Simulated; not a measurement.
# SnAu5: how settings move the results

One table from this session's results is given with a row withheld; the runs are named, their logs left out.

Method: DFT PBE, scalar-relativistic, plane waves, PAW.

1 further run of the same task is left out (set aside as unsound or not needed).

## The structure to begin with

Symmetry: R32, No. 155, trigonal system. The conventional cell has a = 5.092 Å, b = 5.092 Å, c = 14.333 Å, α = 90.00°, β = 90.00°, γ = 120.00°. Sn (site symmetry 32) is surrounded by 12 Au at 2.94 Å. Au (site symmetry 3) is surrounded by 9 Au at 2.91 to 2.94 Å and 3 Sn at 2.94 Å. Around Au (site symmetry 2) lie 10 Au at 2.88 to 2.97 Å and 2 Sn at 2.94 Å.

As a file:

```
Sn Au
1.0
     2.54600    1.46993    4.77767
    -2.54600    1.46993    4.77767
     0.00000   -2.93987    4.77767
Sn Au
1 5
Direct
  0.00000 0.00000 0.00000
  0.66930 0.66930 0.66930
  0.33070 0.33070 0.33070
  0.50000 0.17365 0.82635
  0.82635 0.50000 0.17365
  0.17365 0.82635 0.50000
```

The structure comes from the Crystallography Open Database; it is used as listed.

## The base run, which the others are set against

Input file input.yaml:

```yaml
crystal:
  lattice:
    - [2.5459997064, 1.4699336158, 4.77767]
    - [-2.5459997064, 1.4699336158, 4.77767]
    - [0.0, -2.9398672317, 4.77767]
  atoms:
    - { symbol: Sn, position: [0.0, 0.0, 0.0] }
    - { symbol: Au, position: [0.6693, 0.6693, 0.6693] }
    - { symbol: Au, position: [0.3307, 0.3307, 0.3307] }
    - { symbol: Au, position: [0.5, 0.17365, 0.82635] }
    - { symbol: Au, position: [0.82635, 0.5, 0.17365] }
    - { symbol: Au, position: [0.17365, 0.82635, 0.5] }
basis:
  ecutwfc: 420
kpoints:
  mp_grid: { grid: [12, 12, 12] }
hamiltonian:
  xc: pbe
scf:
  occupations: { method: gaussian, width: 0.1 }
output:
  forces: true
  stress: true
  eigenvalues: true
  populations: true
```

Its results, from an earlier run: -11961.8283 eV/atom at zero smearing, pressure 7.74 GPa, largest force 0.106 eV/Å, no gap on the mesh, in 6 SCF cycles and 2.2 min.

The first run:

Input file input.yaml:

```yaml
crystal:
  lattice:
    - [2.5459997064, 1.4699336158, 4.77767]
    - [-2.5459997064, 1.4699336158, 4.77767]
    - [0.0, -2.9398672317, 4.77767]
  atoms:
    - { symbol: Sn, position: [0.0, 0.0, 0.0] }
    - { symbol: Au, position: [0.6693, 0.6693, 0.6693] }
    - { symbol: Au, position: [0.3307, 0.3307, 0.3307] }
    - { symbol: Au, position: [0.5, 0.17365, 0.82635] }
    - { symbol: Au, position: [0.82635, 0.5, 0.17365] }
    - { symbol: Au, position: [0.17365, 0.82635, 0.5] }
basis:
  ecutwfc: 150
kpoints:
  mp_grid: { grid: [12, 12, 12] }
hamiltonian:
  xc: pbe
scf:
  occupations: { method: gaussian, width: 0.1 }
output:
  forces: true
  stress: true
  eigenvalues: true
```

Started as:

```
$ dft run input.yaml --threads 1 --pin off --max-ram 2560MiB --backend cpu --events-out ev --progress --plain --runs-dir out
```

Steps of the session up to this table: Plane-wave cutoff set to 150 eV; Plane-wave cutoff set to 200 eV; Plane-wave cutoff: 250 eV; Plane-wave cutoff: 300 eV; Plane-wave cutoff set to 350 eV; Plane-wave cutoff: 380 eV; Plane-wave cutoff set to 460 eV; Plane-wave cutoff set to 520 eV; Plane-wave cutoff: 600 eV; Plane-wave cutoff set to 700 eV; Plane-wave cutoff set to 850 eV.

One of the session's tables, all rows but one given; the rest of the session is left out.

```
cutoff (eV)  ΔE (meV/atom)  pressure (GPa)  largest change of a force component (eV/Å)
        150          48935          -51.55                                       0.143
        200           8931           15.06                                       0.224
        250           1100            9.71                                       0.080
        300           96.8            7.57                                       0.007
        350           6.56            7.74                                       0.001
        380           2.69            7.76                                       0.000
        420           1.53            7.74                                       0.000
        460              ?               ?                                           ?
        520           0.23            7.73                                       0.000
        600           0.12            7.73                                       0.000
        700           0.06            7.73                                       0.000
        850           0.00            7.73                                       0.000
```

**Question.** Estimate the row for cutoff (eV) = 460.

Worked estimate for «ΔE (meV/atom)». A straight line through the neighbours (420, 1.53) and (520, 0.23) gives 1.53 + (0.23 − 1.53) × (460 − 420) / (520 − 420) = 1.01; a parabola fitted to 4 rows on both sides gives 0.85.

As computed: ΔE (meV/atom): 0.69; pressure (GPa): 7.73; largest change of a force component (eV/Å): 0.000. In «ΔE (meV/atom)» the line misses by +0.32 and the parabola by +0.16.

To keep in mind: Warnings in the runs' records: cutoff below recommended.

Timing: 12 of the runs behind this (PBE single point; inputs of 6 atoms) took 43 s to 3.5 min of wall time each (median 1.7 min), on one thread of Arm Neoverse V1 or Intel Xeon at 2.7 GHz. The hosts were shared with other jobs. The program was a development build.
